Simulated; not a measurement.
ScF3:

```
CELL_PARAMETERS angstrom
4.01245 0.00000 0.00000
0.00000 4.01245 0.00000
0.00000 0.00000 4.01245
ATOMIC_POSITIONS crystal
Sc 0.00000 0.00000 0.00000
F 0.00000 0.00000 0.50000
F 0.00000 0.50000 0.00000
F 0.50000 0.00000 0.00000
```

Base run:

| Quantity | Value |
| --- | --- |
| Program | unnamed code |
| Functional | r2SCAN0 |
| Potentials or basis | built-in PAW |
| Cutoff | 500 eV (not typed: the program's choice for these potentials) |
| k mesh | 4 × 4 × 4 |
| Occupations | fermi-dirac, width 0.05 eV |
| Spin | no spin polarisation |

Its results: band gap on the k mesh 10.19 eV, indirect (least direct gap 10.70 eV); pressure 0.3 GPa.

**Question.** The run is repeated on the same cell with these changes: functional from r2SCAN0 to r2SCAN50. What comes out?

**Answer.** Band gap on the k mesh 13.45 eV, indirect (least direct gap 13.95 eV); pressure -0.7 GPa.

Caveats: the PAW data sets come from PBE, with cores solved anew for the run's functional, which leaves a small shift of forces and pressure; the thresholds are loose for stress.

Wall-clock times with 4 atoms in the input: r2SCAN0 band structure, 5.8 min; r2SCAN50 band structure, 6.5 min. They ran on 2 threads of Intel Xeon at 2.5 GHz (Skylake/Cascade Lake). The times give a sense of scale, and aren't a controlled comparison. The hosts were shared, so the times are rough. The program was a development build.
